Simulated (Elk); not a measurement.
KI under changes of volume

One of the cells (44.091 Å³/atom); the others are scaled copies at fixed shape and fractional positions:

```
CELL_PARAMETERS angstrom
0.00000 3.53277 3.53277
3.53277 0.00000 3.53277
3.53277 3.53277 0.00000
ATOMIC_POSITIONS crystal
I 0.50000 0.50000 0.50000
K 0.00000 0.00000 0.00000
```

* Program: Elk 11.2.3 (patched build)
* Functional: PBEsol
* Potentials or basis: APW+lo converged
* rgkmax: 10
* k mesh: 7 × 7 × 7
* Occupations: fermi-dirac, width 0.05 eV
* Spin: no spin polarisation

```tsv
volume (Å³/atom)	energy over the lowest point (meV/atom)	gap on the mesh (eV)
41.445	?	?
42.327	0.40	3.91
43.209	0.00	3.86
44.091	0.95	3.82
44.973	3.09	3.78
45.854	6.28	3.74
46.736	10.39	3.70
```

Question: What does the run at 41.445 Å³/atom give?

Answer: Energy over the lowest point 2.30 meV/atom; gap on the mesh 3.95 eV.

Worked out: A Birch-Murnaghan fit of order 3 (a polynomial in V^(-2/3)) to the other rows has its minimum at 43.01 Å³/atom with B0 = V·E''(V) = 12.3 GPa and B' = 5.2. It gives 2.34 meV/atom at 41.445 Å³/atom, against the run's 2.30. A straight line through the other rows of the gap, of slope -2.09 eV per unit of ln V (its deformation potential), extrapolates to 3.95 eV, against the run's 3.95.

Energies are extrapolated to zero smearing.

Caveats: spin-orbit coupling is left out, which moves the levels of the heavy elements; some core charge leaks from the spheres; an odd mesh through Γ misses points on the zone boundary, where band edges often lie (some runs).

Cost: 7 timed runs behind this (PBEsol equation of state; inputs of 2 atoms) took 50 to 63 s of wall time each (median 56 s), on 2 threads of Arm Neoverse V2. Launch command: `OMP_NUM_THREADS=2 elk`. The hosts were shared, so the times are rough.
